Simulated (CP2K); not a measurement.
Crystal: SrSi3Au.

```
Au Sr Si
1.0
     5.86110    0.00000    0.00000
     2.51636    5.29343    0.00000
    -4.18873   -2.64671    3.13080
Au Sr Si
1 1 3
Cartesian
  5.3049 3.3520 0.0000
  8.3697 5.2885 0.0000
  2.9794 0.0308 1.5654
  1.3070 2.6776 1.5654
  3.1712 2.0038 0.0000
```

The cell is a database's computed one.

Base run:

```yaml
Program: CP2K 2026.2
Functional: RPBE
Potentials_or_basis: POTENTIAL_UZH Au GTH-PBE-q11, Sr GTH-PBE-q10, Si GTH-PBE-q4; TZVP-MOLOPT-PBE-GTH basis
Density_cutoff: 8163 eV
k_mesh: 9 × 9 × 9
Occupations: gaussian, width 0.05 eV
Spin: no spin polarisation
```

Its results: band gap on the k mesh none (metal or under the smearing width); pressure 3.4 GPa; largest force 0.150 eV/Å.

Question: The run is repeated on the same cell with these changes: functional from RPBE to PBEsol; ngrids from 5 to 4. What comes out?

Answer: Band gap on the k mesh none (metal or under the smearing width); pressure -0.3 GPa; largest force 0.114 eV/Å.

Caveats: the potentials were made for another functional, which shifts forces and pressure; the basis of atomic orbitals isn't converged, which shifts pressures, moduli and gaps.

Wall time of the runs with 5 atoms in the input: RPBE single point, 4.6 min; PBEsol single point, 5.3 min. They ran on one thread of AMD EPYC 7R43 (Zen 3). Launch command: `OMP_NUM_THREADS=1 cp2k.psmp -i srsi3au_scf.inp -o srsi3au_scf.out`. The times give a sense of scale, and aren't a controlled comparison. The hosts were shared with other jobs, which can slow a run.
